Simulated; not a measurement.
**Stiffness of RbAu from strained cells**

```
CELL_PARAMETERS angstrom
4.09800 0.00000 0.00000
0.00000 4.09800 0.00000
0.00000 0.00000 4.09800
ATOMIC_POSITIONS crystal
Rb 0.50000 0.50000 0.50000
Au 0.00000 0.00000 0.00000
```

Atoms are numbered in the order listed.

The cell is a measured one (Crystallography Open Database entry 1517938); the temperature and pressure of the measurement aren't taken into account, and nothing was relaxed.

No spin–orbit coupling, which matters for the heavy atoms here.

The calculation used DFT, PBE, all-electron LAPW, scalar-relativistic.

Settings: a Γ-centred 9×9×9 k mesh, Fermi–Dirac smearing of 0.05 eV, basis error target 1 meV/atom, no spin polarisation.

The unstrained cell is at 1.00 GPa. Large strains and very small stresses are left out. Each strain is applied once, with fractional coordinates held (clamped ions), and σ below is the change of stress, positive in tension. One finite strain gives stress–strain coefficients at this pressure with an error of the order of the strain times third-order constants, a few per cent for each per cent of strain.

(1) With z strained by +1.5 % at fixed volume, the run gives σzz − σxx = 0.30 GPa and εzz − εxx = 0.0224. Which stiffness follows?

(2) With z strained by -1.5 % at fixed volume, the run gives σzz − σxx = -0.30 GPa and εzz − εxx = -0.0226. Which stiffness follows?

Answers

(1) C11 − C12 = (σzz − σxx)/(εzz − εxx) = 13 GPa.

(2) C11 − C12 = (σzz − σxx)/(εzz − εxx) = 13 GPa.

Run times: 3 timed runs behind this (inputs of 2 atoms) took 13 to 19 s of wall time each, on one thread of Arm Neoverse V2. Launch command: `dft run input.yaml --threads 1 --pin off --max-ram 2048MiB --backend cpu --events-out ev --progress --plain --runs-dir out`. The hosts were shared, so the times are rough. The program was a development build.
